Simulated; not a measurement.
**Band structure of Th**

```yaml
crystal:
  lattice:
    - [0.00000, 2.54215, 2.54215]
    - [2.54215, 0.00000, 2.54215]
    - [2.54215, 2.54215, 0.00000]
  atoms:
    - { symbol: Th, position: [0.00000, 0.00000, 0.00000] }
```

The cell is COD entry 9008485, as deposited and not checked against the literature; nothing was relaxed.

Method: DFT, PBE, all-electron LAPW, Dirac equation with spin-orbit coupling.

Settings: a Γ-centred 11×11×11 k mesh, Fermi–Dirac smearing of 0.05 eV, basis error target 1 meV/atom, no spin polarisation.

Points in fractions of the reciprocal vectors of this cell: Γ (0, 0, 0), X (0.5, 0, 0.5), U (0.625, 0.25, 0.625), K (0.375, 0.375, 0.75), L (0.5, 0.5, 0.5), W (0.5, 0.25, 0.75). The path joins them by straight lines in the order Γ–X–U–K–Γ–L–W–X; legs that retrace an earlier one aren't tabulated. Energies are in eV from the Fermi level.

List the levels at K between -20 and 1.5 eV.

-16.24 (×2), -15.43 (×2), -2.34 (×2), -0.82 (×2), 1.33 (×2).

List the levels at Γ between -20 and 1.5 eV.

-14.27 (×4), -4.77 (×2), 0.58 (×2), 1.08 (×4), 1.47 (×2).

List the levels at W between -20 and 1.5 eV.

-16.15 (×2), -15.64 (×2), -1.53 (×2), -0.13 (×2), 0.19 (×2), 0.64 (×2).

What is the band gap?

none: bands cross the Fermi level, a metal.

Timing: the run behind this took 1.8 min on one thread (processor not recorded). The program was a development build.
